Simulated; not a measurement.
Input and command of a calculation (plane waves; scalar-relativistic PAW potentials unless the input names others):

```yaml
crystal:
  lattice:
    - [4.1492660374, 0.0, 0.0]
    - [0.0, 4.1492660374, 0.0]
    - [0.0, 0.0, 5.4997241132]
  atoms:
    - { symbol: "Y", position: [0.5, 0.0, 0.7095573137] }
    - { symbol: "Y", position: [0.0, 0.5, 0.2904426863] }
    - { symbol: O, position: [0.0, 0.0, 0.5] }
    - { symbol: O, position: [0.5, 0.5, 0.5] }
    - { symbol: F, position: [0.5, 0.5, 0.0] }
    - { symbol: F, position: [0.0, 0.0, 0.0] }
basis:
  ecutwfc: 420
kpoints:
  mp_grid: { grid: [6, 6, 4] }
hamiltonian:
  xc: scan0x
scf:
  occupations: { method: gaussian, width: 0.05 }
  max_iter: 75
output:
  forces: true
  eigenvalues: true
  stress: true
```

```bash
dft run input.yaml --threads 1 --pin off --max-ram 2560MiB --backend cpu --events-out ev --progress --plain --runs-dir out
```

Task: What will the program do with this input?

Result: The program refuses it, because of an unknown functional (hamiltonian.xc: "pbe" → "scan0x"). With the sound run's settings it is accepted.

Abridged log:
```
Error: YAML parse error: error: line 18 column 7: hamiltonian.xc: unknown variant `scan0x`, expected one of `lda`, `lda-pw`, `pw92`, `pbe`, `pbesol`, `rpbe`, `revpbe`, `blyp`, `pbe0`, `revpbe0`, `b3lyp`, `b3lyp5`, `hse06`, `wpbeh`, `hiss`, `lc_wpbe`, `cam_b3lyp`, `hf`, `r2scan`, `r2scanh`, `r2scan0`, `r2scan50`
  --> <input>:18:7
   |
16 |   mp_grid: { grid: [6, 6, 4] }
17 | hamiltonian:
18 |   xc: scan0x
   |       ^ hamiltonian.xc: unknown variant `scan0x`, expected one of `lda`, `lda-pw`, `pw92`, `pbe`, `pbesol`, `rpbe`, `revpbe`, `blyp`, `pbe0`, `revpbe0`, `b3lyp`, `b3lyp5`, `hse06`, `wpbeh`, `hiss`, `lc_wpbe`, `cam_b3lyp`, `hf`, `r2scan`, `r2scanh`, `r2scan0`, `r2scan50`
19 | scf:
20 |   occupations: { method: gaussian, width: 0.05 }
   |
```